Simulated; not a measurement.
Input of a run:

The input input.yaml:

```yaml
crystal:
  lattice:
    - [-1.813012, 1.813012, 7.264464]
    - [1.813012, -1.813012, 7.264464]
    - [1.813012, 1.813012, -7.264464]
  atoms:
    - { symbol: Tl, position: [0.0, 0.0, 0.0] }
    - { symbol: Fe, position: [0.25, 0.75, 0.5], spin: 4.5 }
    - { symbol: Fe, position: [0.75, 0.25, 0.5], spin: 4.5 }
    - { symbol: S, position: [0.352717, 0.352717, 0.0] }
    - { symbol: S, position: [0.647283, 0.647283, 0.0] }
hamiltonian:
  xc: pbe
  pseudopotentials: { kind: paw }
magnetization:
  spin_polarized: true
kpoints:
  mp_grid: { grid: [10, 10, 10] }
scf:
  occupations: { method: fermi_dirac, width: 0.05 }
output:
  forces: true
  stress: true
  eigenvalues: true
```

Potentials or basis: built-in PAW.

Launch:

```bash
$ dft run input.yaml --threads 2 --pin off --max-ram 5120MiB --backend cpu --events-out ev --progress --plain --runs-dir out
```

(1) What does it give for the absolute moment?

(2) What does it give for the band gap on the k mesh?

Answers

(1) 5.84 μB per cell.

(2) none (metal or under the smearing width).

Timing: the PBE single point behind this (5 atoms in its input) took 33 s (wall time) on 2 threads of Intel Xeon at 2.7 GHz, with a peak memory of 0.82 GiB. The host was shared with other jobs. The program was a development build.
